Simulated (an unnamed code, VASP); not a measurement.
**Two plane-wave programs on MgO2**

Contents of INCAR:

```
SYSTEM = MgO2
  PREC = Accurate
  ENCUT = 520
  EDIFF = 1E-6
  ISMEAR = 0
  SIGMA = 0.02
  LREAL = .False.
  LASPH = .True.
  NELM = 100
  ALGO = Normal
  ISIF = 2
  LWAVE = .False.
  LCHARG = .False.
  GGA = PE
  NBANDS = 40
```

Contents of KPOINTS:

```
Automatic mesh
0
Gamma
  6 6 6
  0 0 0
```

The input POSCAR:

```
MgO2
1.0
    4.8949360929      0.0000000000      0.0000000000
    0.0000000000      4.8949360929      0.0000000000
    0.0000000000      0.0000000000      4.8949360929
Mg O
4 8
Direct
    0.0000000000      0.5000000000      0.5000000000
    0.5000000000      0.5000000000      0.0000000000
    0.5000000000      0.0000000000      0.5000000000
    0.0000000000      0.0000000000      0.0000000000
    0.4114909327      0.0885090673      0.9114909327
    0.0885090673      0.9114909327      0.4114909327
    0.9114909327      0.4114909327      0.0885090673
    0.5885090673      0.5885090673      0.5885090673
    0.4114909327      0.4114909327      0.4114909327
    0.0885090673      0.5885090673      0.9114909327
    0.9114909327      0.0885090673      0.5885090673
    0.5885090673      0.9114909327      0.0885090673
```

Input for the unnamed code:

```yaml
crystal:
  lattice:
    - [4.8949360929, 0.0, 0.0]
    - [0.0, 4.8949360929, 0.0]
    - [0.0, 0.0, 4.8949360929]
  atoms:
    - { symbol: Mg, position: [0.0, 0.5, 0.5] }
    - { symbol: Mg, position: [0.5, 0.5, 0.0] }
    - { symbol: Mg, position: [0.5, 0.0, 0.5] }
    - { symbol: Mg, position: [0.0, 0.0, 0.0] }
    - { symbol: O, position: [0.4114909327, 0.0885090673, 0.9114909327] }
    - { symbol: O, position: [0.0885090673, 0.9114909327, 0.4114909327] }
    - { symbol: O, position: [0.9114909327, 0.4114909327, 0.0885090673] }
    - { symbol: O, position: [0.5885090673, 0.5885090673, 0.5885090673] }
    - { symbol: O, position: [0.4114909327, 0.4114909327, 0.4114909327] }
    - { symbol: O, position: [0.0885090673, 0.5885090673, 0.9114909327] }
    - { symbol: O, position: [0.9114909327, 0.0885090673, 0.5885090673] }
    - { symbol: O, position: [0.5885090673, 0.9114909327, 0.0885090673] }
basis:
  ecutwfc: 420
kpoints:
  mp_grid: { grid: [6, 6, 6] }
  band_path:
    path:
      - [[0.0, 0.0, 0.0], [0.0, 0.5, 0.0], [0.5, 0.5, 0.0], [0.0, 0.0, 0.0], [0.5, 0.5, 0.5], [0.0, 0.5, 0.0]]
      - [[0.5, 0.5, 0.5], [0.5, 0.5, 0.0], [0.5, 0.0, 0.0]]
    npoints: 10
hamiltonian:
  xc: pbe
scf:
  occupations: { method: gaussian, width: 0.02 }
  n_extra_bands: 30
output:
  forces: true
  stress: true
  eigenvalues: true
  populations: true
  dos: { projected: true, de: 0.02, nscf_kmesh: { grid: [9, 9, 9] } }
  bader: false
  write_density: true
  write_potential: true
  elf: true
  volumetric_format: npy
```

The cell is a database's computed one.

Alike in both runs: task single point; functional PBE; k mesh 6 × 6 × 6; occupations gaussian, width 0.02 eV; no spin polarisation.

|  | VASP | unnamed code |
| --- | --- | --- |
| version | VASP 6.6.1 | unnamed code |
| potentials or method | VASP PAW PBE potentials, release 64 (Mg, O) | scalar-relativistic, plane waves, PAW |
| plane-wave cutoff (eV) | 520 | 420 |
| valence electrons in the cell | 56 | 88 |

```csv
,VASP,unnamed code,unnamed code less VASP
gap on the k mesh at the Fermi level (eV),3.85,3.87,+0.029
least direct gap on the mesh (eV),3.95,3.98,+0.028
pressure (GPa),-0.3,0.0,+0.29
rms of the force components (eV/Å),0.077,0.000,-0.0771
```

Atom by atom the forces differ by 0.077 eV/Å (rms over components). The two sets of potentials don't hold the same shells in valence.

A k mesh can miss the band edges. As with any semilocal functional, this PBE gap is likely too small.

How long it took:

- unnamed code: 16 s of wall time on 2 threads of an Intel Xeon Platinum 8488C (Sapphire Rapids), started by `dft run input.yaml --threads 2 --pin off --max-ram 5120MiB --backend cpu --events-out ev --progress --plain --runs-dir out`.

Each run was timed once on a host shared with other jobs, which can slow it. A run may also have computed things that aren't shown. The unnamed code was a development build. These times show the scale of the cost.
